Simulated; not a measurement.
# GaAs (F-43m): a single-point run

Wanted: a converged single-point run for GaAs (F-43m), and a check of what comes out. The structure is shown as the input types it.

Method: DFT PBE, scalar-relativistic, plane waves, PAW.

## Step 1: Starting point

It takes space group F-43m (No. 216, cubic). The conventional cell has a = 2.992 Å, b = 2.992 Å, c = 2.992 Å, α = 90.00°, β = 90.00°, γ = 90.00°. Ga (site symmetry -43m) is surrounded by 4 As at 1.30 Å. As (site symmetry -43m) has 4 Ga at 1.30 Å in its first shell of neighbours.

Structure file:

```cif
data_structure
_symmetry_space_group_name_H-M 'P 1'
_symmetry_Int_Tables_number 1
_cell_length_a 2.1155
_cell_length_b 2.1155
_cell_length_c 2.1155
_cell_angle_alpha 60.000
_cell_angle_beta 60.000
_cell_angle_gamma 60.000
_cell_volume 6.69
loop_
_atom_site_label
_atom_site_type_symbol
_atom_site_fract_x
_atom_site_fract_y
_atom_site_fract_z
_atom_site_occupancy
Ga1 Ga 0.00000 0.00000 0.00000 1
As1 As 0.75000 0.75000 0.75000 1
```

## Step 2: The calculation

input.yaml reads:

```yaml
crystal:
  lattice:
    - [0.0, 1.49590429, 1.49590429]
    - [1.49590429, 0.0, 1.49590429]
    - [1.49590429, 1.49590429, 0.0]
  atoms:
    - { symbol: Ga, position: [0.0, 0.0, 0.0] }
    - { symbol: As, position: [0.75, 0.75, 0.75] }
basis:
  ecutwfc: 420
  ecutrho_ratio: 4
kpoints:
  mp_grid: { grid: [8, 8, 8] }
hamiltonian:
  xc: pbe
scf:
  occupations: { method: gaussian, width: 0.05 }
  max_iter: 75
output:
  forces: true
  stress: true
```

The run is started by

```bash
$ dft run input.yaml --threads 4 --pin off --max-ram 8192MiB --backend cpu --events-out ev --progress --plain --runs-dir out
```

The log of the run, cut to the lines that bear on the results:

```text
Warning: RAYON_NUM_THREADS=4 ignored (pool sized by the plan → 4); use --threads N
[...]
Pseudopotentials: kind: paw
Pseudopotential: Ga, paw, valence charge 13, recommended cutoff 420 eV (normal), Ga.paw
Pseudopotential: As, paw, valence charge 15, recommended cutoff 420 eV (normal), As.paw
Functional definition: PBE
[...]
Crystal: 2 atoms, lattice volume = 6.695 Å³
Basis set: ecut = 420 eV, 137 PW (Γ), exchange–correlation on 30×30×30 points (8 copies of the dense FFT grid, shifted against one another)
Bands: 18, of which v1, the nominal top of the filled ones, is band 14 counted from 1 (13 counted from 0)
Symmetry: 24 space group operations
Space group: F-43m (ITA 216), of the structure as read, at distance tolerance 1.9e-5 Å
k-points: 29 of 512 (time reversal used)
[...]
SCF iter   1: F=—  HF=-8497.683410 eV  |F-HF|=—  |Δ(HF+E_count)|=         —  Δρ=1.60e0  dr2=8.08e1  ethr=1.77e-3  ⟨swp⟩=18.2  Hψ=6093  notcnv=0
[...]
SCF iter   8: F=-8466.197525 eV  HF=-8466.197525 eV  |F-HF|=4.60e-9  |Δ(HF+E_count)|=   6.24e-8  Δρ=1.01e-5  dr2=3.30e-9  ethr=3.57e-10  ⟨swp⟩=32.5  Hψ=7301  notcnv=0
[...]
SCF converged after 8 iterations
Free energy (F): -8466.197525 eV
[...]
E sigma→0 (E₀):  -8466.197377 eV
Entropy (-TS):   -0.000296 eV (-0.148 meV/atom)
Fermi energy:    78.134935 eV
[...]
--- Forces (eV/Å), atoms counted from 1 ---
  atom   1  Ga    -0.00000000     0.00000000     0.00000000
  atom   2  As     0.00000000    -0.00000000     0.00000000
[...]
--- Stress (GPa, compression-positive) ---
     7489.315401      -0.000000       0.000000
       -0.000000    7489.315401       0.000000
       -0.000000       0.000000    7489.315401
  P = ⅓ Tr σ = 7489.3154 GPa (74893.154 kbar)
```

Run time: 0.62 s. Hardware: 4 threads of Arm Neoverse V1, shared host; peak memory 0.27 GiB.

## Step 3: Checking the result

The program finished normally. It gives a pressure of 7489 GPa, which is large; a structure far from rest gives such values too, whatever the setting.

The structure is shrunk by the factor 0.529 between bohr and ångström. The shortest distance in the input is 1.30 Å, between atoms 1 (Ga) and 2 (As).

The cure: remove the wrong conversion.

## Step 4: Second run, to compare

Besides the cure, the input differs in scf.max_iter, output requests.

input.yaml reads:

```yaml
crystal:
  lattice:
    - [0.0, 2.8268505379, 2.8268505379]
    - [2.8268505379, 0.0, 2.8268505379]
    - [2.8268505379, 2.8268505379, 0.0]
  atoms:
    - { symbol: Ga, position: [0.0, 0.0, 0.0] }
    - { symbol: As, position: [0.75, 0.75, 0.75] }
basis:
  ecutwfc: 420
  ecutrho_ratio: 4
kpoints:
  mp_grid: { grid: [8, 8, 8] }
hamiltonian:
  xc: pbe
scf:
  occupations: { method: gaussian, width: 0.05 }
output:
  forces: true
  stress: true
  eigenvalues: true
```

The run is started by

```bash
$ dft run input.yaml --threads 4 --pin off --max-ram 8192MiB --backend cpu --events-out ev --progress --plain --runs-dir out
```

Excerpt of the output:

```text
[...]
Basis set: ecut = 420 eV, 893 PW (Γ), exchange–correlation on 54×54×54 points (8 copies of the dense FFT grid, shifted against one another)
[...]
k-points: 29 of 512 (time reversal used)
[...]
SCF iter   1: F=—  HF=-8639.835133 eV  |F-HF|=—  |Δ(HF+E_count)|=         —  Δρ=1.75e-3  dr2=2.36e-3  ethr=1.77e-3  ⟨swp⟩=5.9  Hψ=2523  notcnv=0
preconditioner: auto → none  [insulator: Δε(μ)=0.507 eV  Ē_g=15.490 eV  σ=0.050 eV  W_gap=1.00  n_scr=14 (ndim 8)  ℏωp=23.4 eV  f_vac=0.086  D(μ)=0.00/eV (n_scr^D=0)  ε∞_Penn≈3.3]
SCF iter   2: F=—  HF=-8639.834117 eV  |F-HF|=—  |Δ(HF+E_count)|=   1.02e-3  Δρ=8.70e-4  dr2=3.17e-4  ethr=8.44e-6  ⟨swp⟩=2.0  Hψ=1042  notcnv=0
[...]
SCF iter   5: F=—  HF=-8639.834051 eV  |F-HF|=—  |Δ(HF+E_count)|=   7.02e-6  Δρ=3.72e-5  dr2=6.83e-7  ethr=3.92e-8  ⟨swp⟩=2.0  Hψ=638  notcnv=0
SCF iter   6: F=-8639.834052 eV  HF=-8639.834052 eV  |F-HF|=1.96e-9  |Δ(HF+E_count)|=   5.40e-7  Δρ=4.70e-6  dr2=1.71e-8  ethr=3.57e-10  ⟨swp⟩=5.3  Hψ=2391  notcnv=0
[...]
SCF converged after 6 iterations
Free energy (F): -8639.834052 eV
[...]
E sigma→0 (E₀):  -8639.834052 eV
Fermi energy:    8.444502 eV
[...]
  P = ⅓ Tr σ = 3.2695 GPa (32.695 kbar)
[...]
```

Wall time 1.1 s (4 threads of Arm Neoverse V1, shared host); peak memory 0.33 GiB.

```tsv
run	ending	energy change	pressure (GPa)	gap (eV)	force (eV/Å)	cycles	time
first try	converged	+86.82 eV/atom	7489.3	0.00	0.00	8	0.62 s
second try	converged	0	3.3	0.52	0.00	6	1.1 s
```

## Step 5: Results

| quantity | value |
| --- | --- |
| first try | converged, 8 SCF cycles |
| fault in the input | ångström read as bohr |
| second try | converged, 6 SCF cycles |
| energy (zero set by the potentials) | -8639.8341 eV |
| pressure | 3.27 GPa |
| gap on the mesh | 0.52 eV |
| largest force | 0.000 eV/Å |

Both runs converge, but the first lies +86.82 eV/atom from the second; in the second, the pressure goes from 7489.3 to 3.3 GPa, a gap of 0.52 eV opens on the mesh. Only the second answers the question as it was meant.

The gaps are Kohn-Sham values of a semilocal functional, not quasiparticle or optical gaps. Such gaps usually fall short of the measured ones.
